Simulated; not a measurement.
# CeNi2As2 (I4/mmm): a series of runs

One crystal, CeNi2As2, is run at these levels: PBEsol; tasks: band structure.

Program: an electronic-structure code. These are calculated values, not measurements. Logs are shortened: lines on timing, memory, paths and dates and some standing lists are left out, and cuts for length are marked.

## Step 1: The structure

The structure is tetragonal, space group I4/mmm (No. 139). The conventional cell has a = 4.014 Å, b = 4.014 Å, c = 10.093 Å, α = 90.00°, β = 90.00°, γ = 90.00°. Around Ce (site symmetry 4/mmm) lie 8 As at 3.14 Å and 8 Ni at 3.22 Å. As (site symmetry 4mm) has 4 Ni at 2.33 Å as nearest neighbours. Ni (site symmetry -4m2) has 4 As at 2.33 Å as nearest neighbours.

The cell is a database's computed one.

## Step 2: Band structure, PBEsol, collinear spin, ferromagnetic start

Contents of input.yaml:

```yaml
crystal:
  lattice:
    - [-2.0071461965, 2.0071461965, 5.046394377]
    - [2.0071461965, -2.0071461965, 5.046394377]
    - [2.0071461965, 2.0071461965, -5.046394377]
  atoms:
    - { symbol: Ce, position: [0.0, 0.0, 0.0], spin: 1.0 }
    - { symbol: As, position: [0.36656116, 0.36656116, 0.0] }
    - { symbol: As, position: [0.63343884, 0.63343884, 0.0] }
    - { symbol: Ni, position: [0.75, 0.25, 0.5], spin: 1.0 }
    - { symbol: Ni, position: [0.25, 0.75, 0.5], spin: 1.0 }
hamiltonian:
  xc: pbesol
  pseudopotentials: { kind: paw }
magnetization:
  spin_polarized: true
kpoints:
  mp_grid: { grid: [9, 9, 9] }
  band_path:
    path:
      - [[0.0, 0.0, 0.0], [0.0, 0.0, 0.5], [-0.0790980255, 0.0790980255, 0.5], [-0.2895490127, 0.2895490127, 0.2895490127], [0.0, 0.0, 0.0], [0.5, 0.5, -0.5], [0.2895490127, 0.7104509873, -0.2895490127], [0.0, 0.5, 0.0], [0.25, 0.25, 0.25], [0.5, 0.5, -0.0790980255], [0.5, 0.5, -0.5]]
      - [[0.0, 0.0, 0.5], [0.25, 0.25, 0.25]]
    npoints: 14
scf:
  occupations: { method: fermi_dirac, width: 0.05 }
  n_extra_bands: 12
output:
  forces: true
  stress: true
  eigenvalues: true
  fatbands: true
```

Potentials or basis: built-in PAW.

The run is started by

```console
$ dft run input.yaml --threads 2 --pin off --max-ram 5632MiB --backend cpu --events-out ev --progress --plain --runs-dir out
```

Log:

```text
Warning: RAYON_NUM_THREADS=2 ignored (pool sized by the plan → 2); use --threads N
basis.fft_grid_basis auto: the FFT boxes are laid along the combinations [[1, 0, 1], [0, 1, 1], [0, 0, 1]] of the cell's own vectors, 4.014, 4.014 and 5.790 Å long. The dense box has 27×27×40 points. Along the cell's own vectors, as sized, it would have 40×40×40, 2.19 times as many. Of the 16 symmetry operations that the crystal satisfies within crystal.symmetry.tolerance (time reversal apart; of a slab, those that keep its plane) the dense box along the cell's own vectors carries 16, and the one as laid loses 12 of those. basis.fft_grid_basis: typed keeps the cell's own vectors: state it where this run's energies or levels are differenced outside the engine with another run's, or held beside a run that keeps those vectors.
Ce: projections on atomic orbitals take those of the free atom [Kr 4d10] 4f1 5s2 5p6 5d1 6s2, of charge +0.00 (hamiltonian.pseudopotentials.projection_atoms); the dataset's partial waves leave at most 1.4e-5 of an orbital's norm unspanned inside its sphere
scf.n_extra_bands = 12 over 39 filled bands (N_el = 78.0): the run solves 51 bands
Engine: dft, aarch64-unknown-linux-gnu
Pseudopotentials: kind: paw
Pseudopotential: Ce, paw, valence charge 12, recommended cutoff 420 eV (normal), Ce.paw
Pseudopotential: As, paw, valence charge 15, recommended cutoff 420 eV (normal), As.paw
Pseudopotential: Ni, paw, valence charge 18, recommended cutoff 420 eV (normal), Ni.paw
Functional definition: PBEsol
  exchange = pbesol_x
  correlation = pbesol_c
Crystal: 5 atoms, lattice volume = 81.320 Å³
Basis set: ecut = 420 eV, 1621 PW (Γ), FFT grids on a1+a3, a2+a3, a3, exchange–correlation on 54×54×80 points (8 copies of the dense FFT grid, shifted against one another)
Bands: 51, of which v1, the nominal top of the filled ones, is band 39 counted from 1 (38 counted from 0)
Symmetry: 16 space group operations
Space group: I4/mmm (ITA 139), of the structure as read, at distance tolerance 4.3e-5 Å
Magnetic group: BNS 139.531 (UNI 1191), of the structure as read, at distance tolerance 4.3e-5 Å
k-points: 75 of 729
Non-local potential: Ce, projectors of the file, l = 0: 3, l = 1: 2, l = 2: 2, l = 3: 3
Non-local potential: As, projectors of the file, l = 0: 2, l = 1: 2, l = 2: 3, l = 3: 1
Non-local potential: Ni, projectors of the file, l = 0: 3, l = 1: 2, l = 2: 3, l = 3: 1
PAW form: soft (Blöchl's): semilocal exchange-correlation on the pseudo side does not see the compensation charge
PAW frozen core: Ce, regenerated for the run's functional, and the local potential with it (the file was generated under x = pbe(κ = 0.804, μ = 0.2195149727645171), c = pbe(β = 0.06672455060314922))
PAW frozen core: As, regenerated for the run's functional, and the local potential with it (the file was generated under x = pbe(κ = 0.804, μ = 0.2195149727645171), c = pbe(β = 0.06672455060314922))
PAW frozen core: Ni, regenerated for the run's functional, and the local potential with it (the file was generated under x = pbe(κ = 0.804, μ = 0.2195149727645171), c = pbe(β = 0.06672455060314922))
PAW one-centre angular grid: Ce, 590 points (default); XC on 64 Gauss nodes
PAW one-centre angular grid: As, 590 points (default); XC on 64 Gauss nodes
[... 35 lines left out ...]
Free energy (F): -27724.936653 eV
Harris-Foulkes:  -27724.936653 eV  (|F-HF|=4.50e-9)
Internal energy: -27724.884262 eV  (E = F + TS)
E sigma→0 (E₀):  -27724.910458 eV
Entropy (-TS):   -0.052391 eV (-10.478 meV/atom)
Fermi energy:    16.283989 eV
--- Per-component energies (eV) ---
  E_band       = -927.661474
  E_kinetic    = 1155.084259
  E_local      = -12533.954363  (includes V_loc(G=0)·N_el)
  E_nonlocal   = -93.449776
  E_hartree    = 5872.887875
  E_xc         = -552.129396
  E_vxc        = -629.839618  (∫ρ·V_xc dr)
  E_paw        = -12176.244490  (= ΣΔE_a)
  E_vpaw       = -571.283793  (= ΣTr[D̂ρ^β])
  E_aug_tail   = 0.001051  (compensation charges beyond the density's cutoff)
  E_ewald      = -9399.633153
  E_core_change = 2.553731  (= ΣΔE_core)
  E_smearing   = -0.052391  (= −TS)
  E_closure    = -0.000000  (closes the sum)
  Σ components = -27724.936653   (vs F -27724.936653, Δ=0.00e0)
--- Forces (eV/Å), atoms counted from 1 ---
  atom   1  Ce    -0.00000000    -0.00000000     0.00000000
  atom   2  As     0.00000000     0.00000000     0.28582428
  atom   3  As    -0.00000000     0.00000000    -0.28582428
  atom   4  Ni     0.00000000     0.00000000     0.00000000
  atom   5  Ni    -0.00000000     0.00000000    -0.00000000
  max |Σ_I F_I| component: 5.55e-17 eV/Å
--- Stress (GPa, compression-positive) ---
       -1.022596      -0.000000      -0.000000
       -0.000000      -1.022596      -0.000000
       -0.000000      -0.000000      -1.389705
  P = ⅓ Tr σ = -1.1450 GPa (-11.450 kbar)
--- Band table (eV; the first three rows and the last of 150) ---
  k-point 0 ↑: bands = ["-86.7096", "-86.7058", "-47.3303", "-47.3253", "-47.2661", "-47.2661", "-47.2405", "-47.2405", "-19.7423", "-19.7108", "-19.7108", "-19.6964", "-19.6964", "-19.6927", "-19.6355", "-19.6353", "-19.6277", "-19.6237", "-18.4055", "-1.3439", "-1.1039", "-1.1039", "2.6873", "5.6973", "9.4328", "12.2612", "12.2612", "12.6305", "12.6305", "13.0616", "13.2068", "14.2037", "14.4076", "14.6189", "14.6189", "14.7482", "15.1321", "15.3789", "16.0707", "16.0707", "16.4784", "16.5335", "16.5496", "16.6667", "16.6667", "17.8519", "17.8519", "19.1080", "19.6156", "19.7626", "19.8670"]
  k-point 1 ↑: bands = ["-86.7094", "-86.7061", "-47.3300", "-47.3255", "-47.2665", "-47.2628", "-47.2438", "-47.2402", "-19.7422", "-19.7116", "-19.7108", "-19.6966", "-19.6962", "-19.6926", "-19.6353", "-19.6350", "-19.6277", "-19.6239", "-18.3987", "-1.3243", "-1.2060", "-1.1478", "2.9440", "5.6169", "9.6291", "11.8277", "12.1016", "12.2882", "12.7521", "13.2006", "13.3022", "14.2191", "14.3777", "14.5464", "14.5643", "14.6207", "15.1504", "15.4742", "15.8487", "16.2286", "16.5420", "16.5431", "16.5689", "16.6509", "16.6551", "17.0991", "18.1908", "19.1964", "19.3881", "20.1440", "20.4706"]
  k-point 2 ↑: bands = ["-86.7088", "-86.7066", "-47.3292", "-47.3262", "-47.2674", "-47.2546", "-47.2523", "-47.2395", "-19.7421", "-19.7132", "-19.7111", "-19.6972", "-19.6958", "-19.6922", "-19.6349", "-19.6342", "-19.6283", "-19.6244", "-18.3815", "-1.3828", "-1.2788", "-1.2569", "3.4775", "5.4764", "9.8144", "11.1366", "11.3881", "12.3875", "12.9379", "13.4101", "13.4409", "14.1623", "14.2076", "14.4068", "14.4457", "14.4471", "15.2106", "15.5503", "15.6179", "16.4197", "16.5506", "16.5631", "16.5991", "16.6020", "16.6232", "16.7629", "18.8812", "19.1776", "19.2490", "19.5763", "20.2902"]
  k-point 74 ↓: bands = ["-86.7072", "-86.7036", "-47.3254", "-47.3206", "-47.2644", "-47.2643", "-47.2403", "-47.2402", "-19.7429", "-19.7126", "-19.7122", "-19.6941", "-19.6939", "-19.6913", "-19.6370", "-19.6338", "-19.6260", "-19.6257", "-18.2382", "-1.3708", "-1.0560", "-0.9666", "3.9391", "4.2193", "10.8549", "12.0516", "12.1806", "12.2665", "12.4768", "12.8991", "13.2530", "13.6776", "14.6616", "14.7025", "14.8423", "15.4816", "15.6030", "16.2685", "16.3676", "16.4441", "16.6825", "16.6976", "16.8327", "17.0389", "17.0968", "17.1427", "18.0476", "18.0697", "18.7225", "18.9465", "19.7007"]
```

Run time: 63 s. Hardware: 2 threads of Arm Neoverse V2, shared host; peak memory 0.79 GiB.

What came out:

```yaml
Free_energy: -27724.9367 eV
Pressure: -1.1 GPa
Band_gap_on_the_k_mesh: none (metal or under the smearing width)
Net_moment: 0.37 μB per cell
Absolute_moment: 0.39 μB per cell
Site_moments: Ce +0.34; As +0.00; Ni +0.00 μB
```

Levels at the corners of the path, in eV from the Fermi level:
Spin up:
| point | band 36 | band 37 | band 38 | band 39 | band 40 | band 41 | band 42 | band 43 |
| --- | --- | --- | --- | --- | --- | --- | --- | --- |
| Γ | -1.54 | -1.15 | -0.91 | -0.21 | -0.21 | 0.19 | 0.25 | 0.27 |
| X | -1.75 | -1.42 | -0.74 | -0.73 | -0.36 | 0.16 | 0.18 | 0.30 |
| Y | -1.54 | -1.44 | -0.79 | -0.73 | -0.21 | 0.17 | 0.18 | 0.30 |
| S | -1.11 | -0.94 | -0.71 | 0.06 | 0.15 | 0.16 | 0.34 | 0.41 |
| Γ | -1.54 | -1.15 | -0.91 | -0.21 | -0.21 | 0.19 | 0.25 | 0.27 |
| Z | -0.91 | -0.86 | -0.11 | -0.04 | 0.03 | 0.19 | 0.19 | 0.30 |
| S1 | -1.11 | -0.94 | -0.71 | 0.06 | 0.15 | 0.16 | 0.34 | 0.41 |
| N | -1.77 | -0.76 | -0.38 | -0.02 | 0.16 | 0.18 | 0.27 | 0.35 |
| P | -1.68 | -1.68 | -0.73 | -0.73 | -0.42 | 0.17 | 0.17 | 0.28 |
| Y1 | -1.54 | -1.44 | -0.79 | -0.73 | -0.21 | 0.17 | 0.18 | 0.30 |
| Z | -0.91 | -0.86 | -0.11 | -0.04 | 0.03 | 0.19 | 0.19 | 0.30 |
| X | -1.75 | -1.42 | -0.74 | -0.73 | -0.36 | 0.16 | 0.18 | 0.30 |
| P | -1.68 | -1.68 | -0.73 | -0.73 | -0.42 | 0.17 | 0.17 | 0.28 |
Spin down:
| point | band 36 | band 37 | band 38 | band 39 | band 40 | band 41 | band 42 | band 43 |
| --- | --- | --- | --- | --- | --- | --- | --- | --- |
| Γ | -1.54 | -1.11 | -0.90 | -0.07 | -0.07 | 0.36 | 0.48 | 0.54 |
| X | -1.75 | -1.41 | -0.73 | -0.72 | -0.25 | 0.34 | 0.37 | 0.53 |
| Y | -1.53 | -1.43 | -0.78 | -0.73 | -0.11 | 0.34 | 0.36 | 0.52 |
| S | -1.09 | -0.90 | -0.69 | 0.25 | 0.34 | 0.35 | 0.52 | 0.60 |
| Γ | -1.54 | -1.11 | -0.90 | -0.07 | -0.07 | 0.36 | 0.48 | 0.54 |
| Z | -0.90 | -0.84 | -0.01 | 0.00 | 0.21 | 0.38 | 0.38 | 0.58 |
| S1 | -1.09 | -0.90 | -0.69 | 0.25 | 0.34 | 0.35 | 0.52 | 0.60 |
| N | -1.76 | -0.74 | -0.29 | 0.15 | 0.21 | 0.36 | 0.49 | 0.55 |
| P | -1.67 | -1.67 | -0.73 | -0.73 | -0.35 | 0.35 | 0.35 | 0.51 |
| Y1 | -1.53 | -1.43 | -0.78 | -0.73 | -0.11 | 0.34 | 0.36 | 0.52 |
| Z | -0.90 | -0.84 | -0.01 | 0.00 | 0.21 | 0.38 | 0.38 | 0.58 |
| X | -1.75 | -1.41 | -0.73 | -0.72 | -0.25 | 0.34 | 0.37 | 0.53 |
| P | -1.67 | -1.67 | -0.73 | -0.73 | -0.35 | 0.35 | 0.35 | 0.51 |

Caveat: the magnetic or orbital state may not be the lowest; spin-orbit coupling is left out, which moves the levels of the heavy elements; without U or exact exchange the f levels are misplaced, which can close gaps and shift moments and volumes; the PAW data sets come from PBE, with cores solved anew for the run's functional, which leaves a small shift of forces and pressure.

[end of part 1 of 2]
